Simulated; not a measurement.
# SnAs (Fm-3m): convergence with xc grid

Aim: find how far xc grid must go before the results for SnAs settle, at PBE. This setting moves, with any that are tied to it; all else stays.

Program: an electronic-structure code. These are calculated values, not measurements. Logs are shortened: lines on timing, memory, paths and dates and some standing lists are left out, and cuts for length are marked.

### 1 The crystal as given

It takes space group Fm-3m (No. 225, cubic). Conventional cell: a = 5.681 Å, b = 5.681 Å, c = 5.681 Å, α = 90.00°, β = 90.00°, γ = 90.00°. Sn (site symmetry m-3m) is surrounded by 6 As at 2.84 Å. Around As (site symmetry m-3m) lie 6 Sn at 2.84 Å.

### 2 With xc grid 1

The input, input.yaml:

```yaml
crystal:
  lattice:
    - [0.0, 2.8405, 2.8405]
    - [2.8405, 0.0, 2.8405]
    - [2.8405, 2.8405, 0.0]
  atoms:
    - { symbol: Sn, position: [0.0, 0.0, 0.0] }
    - { symbol: As, position: [0.5, 0.5, 0.5] }
kpoints:
  mp_grid: { grid: [8, 8, 8] }
scf:
  occupations: { method: fermi_dirac, width: 0.05 }
hamiltonian:
  xc: pbe
  pseudopotentials: { kind: all_electron, lapw: { basis_error: 0.001 } }
output:
  forces: true
  stress: true
  eigenvalues: true
basis:
  xc_grid: 1
```

Potentials or basis: all-electron LAPW, scalar-relativistic.

Run with:

```
> dft run input.yaml --threads 1 --pin off --max-ram 3072MiB --backend cpu --events-out ev --progress --plain --runs-dir out
```

It took 7.5 s on 1 thread of Arm Neoverse V1, shared host; peak memory 0.28 GiB.

What came out:

- Free energy: -229613.4067 eV
- Pressure: 4.9 GPa
- Band gap on the k mesh: none (metal or under the smearing width)

### 3 With xc grid 2

Changes to input.yaml since step 2:

```diff
@@ -20,2 +20,2 @@
 basis:
-  xc_grid: 1
+  xc_grid: 2
```

Potentials or basis: all-electron LAPW, scalar-relativistic.

Run with:

```
> dft run input.yaml --threads 1 --pin off --max-ram 3072MiB --backend cpu --events-out ev --progress --plain --runs-dir out
```

It took 7.7 s on 1 thread of Arm Neoverse V1, shared host; peak memory 0.28 GiB.

What came out:

| Quantity | Value |
| --- | --- |
| Free energy | -229613.4067 eV |
| Pressure | 4.9 GPa |
| Band gap on the k mesh | none (metal or under the smearing width) |

### 4 With xc grid 3

Changes to input.yaml since step 3:

```diff
@@ -20,2 +20,2 @@
 basis:
-  xc_grid: 2
+  xc_grid: 3
```

Run with:

```
> dft run input.yaml --threads 1 --pin off --max-ram 3072MiB --backend cpu --events-out ev --progress --plain --runs-dir out
```

It took 7.9 s on 1 thread of Arm Neoverse V1, shared host; peak memory 0.28 GiB.

It converged, with:

```yaml
Free_energy: -229613.4067 eV
Pressure: 4.9 GPa
Band_gap_on_the_k_mesh: none (metal or under the smearing width)
```

### 5 With xc grid 4

Changes to input.yaml since step 4:

```diff
@@ -20,2 +20,2 @@
 basis:
-  xc_grid: 3
+  xc_grid: 4
```

Potentials or basis: all-electron LAPW, scalar-relativistic.

Run with:

```
> dft run input.yaml --threads 1 --pin off --max-ram 3072MiB --backend cpu --events-out ev --progress --plain --runs-dir out
```

Standard output:

```text
Warning: RAYON_NUM_THREADS=1 ignored (pool sized by the plan → 1); use --threads N
LAPW: plane waves up to 7.728 Å⁻¹, error target 1.0e-3 eV per atom; small_component_spin mean_spin; As in spheres of 1.371 Å, 23 of its electrons in bands, Dirac shells []; Sn in spheres of 1.469 Å, 22 of its electrons in bands, Dirac shells [] (how accurate: hamiltonian.pseudopotentials.lapw.basis_error, Limitations)
Engine: dft, aarch64-unknown-linux-gnu
Pseudopotentials: kind: all_electron
Pseudopotential: Sn, LAPW, valence charge 22, lapw/all_electron/scalar/gaussian/Sn, Koelling and Harmon's equation, gaussian nucleus
Pseudopotential: As, LAPW, valence charge 23, lapw/all_electron/scalar/gaussian/As, Koelling and Harmon's equation, gaussian nucleus
Functional definition: PBE
  parameter kappa = 0.804
  parameter beta = 0.06672455060314922
  exchange = pbe_x(kappa = kappa, mu = beta*pi^2/3)
  correlation = pbe_c(beta = beta)
Crystal: 2 atoms, lattice volume = 45.837 Å³
Basis set: ecut = 227.52788956569304 eV, 339 PW (Γ), exchange–correlation at level 4
Bands: 27, of which v1, the nominal top of the filled ones, is band 23 counted from 1 (22 counted from 0)
Symmetry: 48 space group operations
Space group: Fm-3m (ITA 225), of the structure as read, at distance tolerance 3.6e-5 Å
k-points: 29 of 512
Non-local potential: Sn, projectors of the file, none
Non-local potential: As, projectors of the file, none
Initial density: superposition of atomic densities (chi_scale 0.1, normalization cell, long waves kept (reshape's long-wave potential 0.00 eV rms))
Initial wavefunctions: plane waves of lowest kinetic energy (no species holds an atomic orbital)
Functional: x = pbe(κ = 0.804, μ = 0.2195149727645171), c = pbe(β = 0.06672455060314922)
iter 1 solved again at ethr=7.70e-4 eV; its pass at ethr=1.00e-1 eV (dr2=3.46e-1 eV) is discarded
SCF iter   1: F=—  HF=-229613.510686 eV  |F-HF|=—  |Δ(HF+E_count)|=         —  Δρ=2.06e-2  dr2=3.47e-1  ethr=7.70e-4  ⟨swp⟩=2.2  Hψ=4986  notcnv=0
preconditioner: auto → none  [insulator: Δε(μ)=0.167 eV  Ē_g=18.152 eV  σ=0.050 eV  W_gap=0.57  n_scr=14 (ndim 8)  ℏωp=23.9 eV  f_vac=0.000  D(μ)=1.03/eV (n_scr^D=8)  ε∞_Penn≈2.7]
iter 2 solved again at ethr=2.73e-5 eV; its pass at ethr=7.70e-4 eV (dr2=1.23e-2 eV) is discarded
SCF iter   2: F=—  HF=-229613.409895 eV  |F-HF|=—  |Δ(HF+E_count)|=   1.01e-1  Δρ=6.00e-3  dr2=1.23e-2  ethr=2.73e-5  ⟨swp⟩=2.0  Hψ=4026  notcnv=0
SCF iter   3: F=—  HF=-229613.405582 eV  |F-HF|=—  |Δ(HF+E_count)|=   4.31e-3  Δρ=3.57e-3  dr2=5.93e-3  ethr=2.73e-5  ⟨swp⟩=2.0  Hψ=2323  notcnv=0
SCF iter   4: F=—  HF=-229613.406820 eV  |F-HF|=—  |Δ(HF+E_count)|=   1.24e-3  Δρ=1.54e-3  dr2=1.10e-3  ethr=1.32e-5  ⟨swp⟩=2.0  Hψ=2285  notcnv=0
SCF iter   5: F=—  HF=-229613.406679 eV  |F-HF|=—  |Δ(HF+E_count)|=   1.40e-4  Δρ=3.64e-4  dr2=6.45e-5  ethr=2.45e-6  ⟨swp⟩=2.0  Hψ=2284  notcnv=0
SCF iter   6: F=—  HF=-229613.406690 eV  |F-HF|=—  |Δ(HF+E_count)|=   1.09e-5  Δρ=5.12e-5  dr2=1.41e-6  ethr=1.43e-7  ⟨swp⟩=2.2  Hψ=2288  notcnv=0
SCF iter   7: F=-229613.406692 eV  HF=-229613.406691 eV  |F-HF|=3.44e-8  |Δ(HF+E_count)|=   1.20e-6  Δρ=6.12e-6  dr2=1.52e-8  ethr=3.14e-9  ⟨swp⟩=3.0  Hψ=2366  notcnv=0
SCF 1 converged in 7 iterations: F = -229613.406692 eV  dr2 = 1.52e-8
SCF converged after 7 iterations
Free energy (F): -229613.406692 eV
Harris-Foulkes:  -229613.406691 eV  (|F-HF|=3.44e-8)
Internal energy: -229613.397204 eV  (E = F + TS)
E sigma→0 (E₀):  -229613.401948 eV
Entropy (-TS):   -0.009487 eV (-4.744 meV/atom)
Fermi energy:    13.436329 eV
--- Per-component energies (eV) ---
  E_band       = -1924.896039
  E_kinetic    = 239683.591801
  E_xc         = -6780.798804
  E_electrostatic = -462516.190201  (all electrons and nuclei)
  E_smearing   = -0.009487  (= −TS)
  E_closure    = 0.000000  (closes the sum)
  E_atoms      = -229604.869259  (free atoms, spherical and without spin; not in F)
  Σ components = -229613.406692   (vs F -229613.406692, Δ=0.00e0)
  Basis errors (estimates in eV, not in F): energy 3.4e-4 per atom: plane waves 3.2e-4 (1.7e-4 summed), levels above the bands 3.4e-55, relativity 3.3e-8, radial functions 1.7e-5, core shells 9.4e-9; eigenvalues (radial functions only) 1.4e-6; not estimated: angular momenta, meshes, grids; target (lapw.basis_error) 1.0e-3; muffin-tin radii As 1.371 Å, Sn 1.469 Å
--- Forces (eV/Å), atoms counted from 1 ---
  atom   1  Sn     0.00000000    -0.00000000     0.00000000
  atom   2  As     0.00000000    -0.00000000     0.00000000
  max |Σ_I F_I| component: 1.45e-30 eV/Å
--- Stress (GPa, compression-positive) ---
        4.862783      -0.000000       0.000000
       -0.000000       4.862783       0.000000
        0.000000       0.000000       4.862783
  P = ⅓ Tr σ = 4.8628 GPa (48.628 kbar)
--- Band table (eV; the first three rows and the last of 29) ---
  k-point 0: bands = ["-171.6047", "-116.0552", "-114.9770", "-114.9770", "-114.9770", "-71.8431", "-71.8431", "-71.8431", "-22.0199", "-22.0199", "-22.0134", "-22.0134", "-22.0134", "-8.0924", "-8.0924", "-8.0839", "-8.0839", "-8.0839", "0.1528", "11.0189", "12.3815", "12.3815", "12.3815", "19.1046", "19.1046", "19.1046", "19.5408"]
  k-point 1: bands = ["-171.6047", "-116.0552", "-114.9770", "-114.9770", "-114.9770", "-71.8431", "-71.8431", "-71.8431", "-22.0198", "-22.0198", "-22.0134", "-22.0133", "-22.0133", "-8.0946", "-8.0946", "-8.0834", "-8.0808", "-8.0808", "0.3439", "9.5820", "12.4033", "12.4033", "13.4362", "18.0424", "18.0424", "18.1076", "19.5930"]
  k-point 2: bands = ["-171.6047", "-116.0552", "-114.9770", "-114.9770", "-114.9770", "-71.8431", "-71.8431", "-71.8431", "-22.0196", "-22.0196", "-22.0132", "-22.0130", "-22.0130", "-8.1009", "-8.1009", "-8.0823", "-8.0723", "-8.0723", "0.9003", "7.5933", "12.5031", "12.5031", "14.2338", "16.5373", "16.5373", "17.0139", "20.1343"]
  k-point 28: bands = ["-171.6047", "-116.0552", "-114.9770", "-114.9770", "-114.9770", "-71.8432", "-71.8432", "-71.8431", "-22.0201", "-22.0191", "-22.0128", "-22.0128", "-22.0117", "-8.1308", "-8.0928", "-8.0740", "-8.0740", "-8.0487", "3.0953", "6.3896", "8.5566", "8.5566", "14.4592", "15.7418", "19.5254", "19.5254", "22.5539"]
```

It took 8.3 s on 1 thread of Arm Neoverse V1, shared host; peak memory 0.28 GiB.

What came out:

| Quantity | Value |
| --- | --- |
| Free energy | -229613.4067 eV |
| Pressure | 4.9 GPa |
| Band gap on the k mesh | none (metal or under the smearing width) |

### 6 Result

```csv
xc grid,"energy less the tightest run, at zero smearing (meV/atom)",SCF cycles,CPU time (s),peak memory (GiB)
1,0.00,7,7.5,0.28
2,0.00,7,7.7,0.28
3,0.00,7,7.9,0.28
4,0.00,7,8.3,0.28
```

Against the tightest run, the energy stays within 1 meV/atom from 1 on. The tightest run that finished is the yardstick and may itself not be fully converged.
